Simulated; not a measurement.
CF3 on a (001) slab of MoS$_{2}$ (R3m (No. 160)), 3 planes, outer planes S (top) and S (bottom), 1 a cell of 34.4 Å², relaxed and still whole (its atoms last):

```xyz
16
Lattice="6.3059 0.0000 0.0000 -3.1529 5.4611 0.0000 0.0000 0.0000 21.5821" Properties=species:S:1:pos:R:3 pbc="T T T"
S     3.1529    1.8204    8.0000
S     1.5765    4.5509    8.0000
S     0.0000    1.8204    8.0000
S    -1.5765    4.5509    8.0000
Mo    1.5765    0.9096    9.5692
Mo   -0.0005    3.6410    9.5692
Mo    4.7294    0.9102    9.5642
Mo    3.1534    3.6410    9.5692
S     3.1541    1.8198   11.1335
S     1.5764    4.5521   11.1335
S    -0.0010    1.8197   11.1335
S    -1.5765    4.5509   11.1393
C     1.5765    2.7305   13.8462
F     1.5918    1.4628   14.2501
F     2.6667    3.3777   14.2501
F     0.4709    3.3511   14.2501
```

The calculation used DFT PBE+D3(BJ), scalar-relativistic, plane waves, PAW. Plane waves to 420 eV, a k mesh through Γ of 3×3×1 on the computed 16-atom cell and Gaussian smearing (0.05 eV); collinear spin. The cell repeats along c with a dipole correction in the vacuum.

It binds with 0.23 eV a molecule against the clean slab and the free molecule (no zero-point or thermal terms); its shortest contact is C–S 3.27 Å. Take first-order desorption with no barrier to adsorption, no reaction on the face and an assumed prefactor of 10^13 s⁻¹.

Question: How long does a molecule stay at 400 K?

Answer: τ = ν⁻¹·exp(E/k_BT) with k_BT = 0.0345 eV: E/k_BT = 6.7, so τ ≈ 8×10^-11 s. At about one hit a site a second (10⁻⁶ mbar) the coverage is near τ × 1 s⁻¹, so a layer needs more than atmospheric pressure.

Question: Where does its peak lie in a desorption experiment heated at 5 K/s?

Answer: The peak obeys E/(k_B·T_p²) = (ν/β)·exp(−E/k_BT_p). Solving gives T_p ≈ 91 K (E/k_BT_p = 29.4). An error of 0.1 eV in E moves it by about 39 K, and larger molecules have larger prefactors, which lowers it.

Question: Is this physisorption or chemisorption?

Answer: The tightest contact, C–S 3.27 Å, is 1.81 times the sum of covalent radii, and deformation and lateral interaction add up to -0.01 eV; under 0.01 e cross the plane between them. This is physisorption.

Wall-clock times, where recorded: PBE+D3(BJ) single point (3 runs, 4 to 16 atoms), 10 to 37 s each on 4 threads; PBE+D3(BJ) cell relaxation (3 atoms), 31 s on one thread; PBE+D3(BJ) relaxation (4 runs, 4 to 16 atoms), 11 s to 5.6 min each on 1 to 4 threads. They ran on various Arm Neoverse and Intel Xeon processors (where recorded). Launch command of the longest: `dft run input.yaml --threads 4 --pin off --max-ram 10240MiB --backend cpu --events-out ev --progress --plain --runs-dir out`. Each time covers all that its run computed. Some hosts were shared with other jobs. The program was a development build.
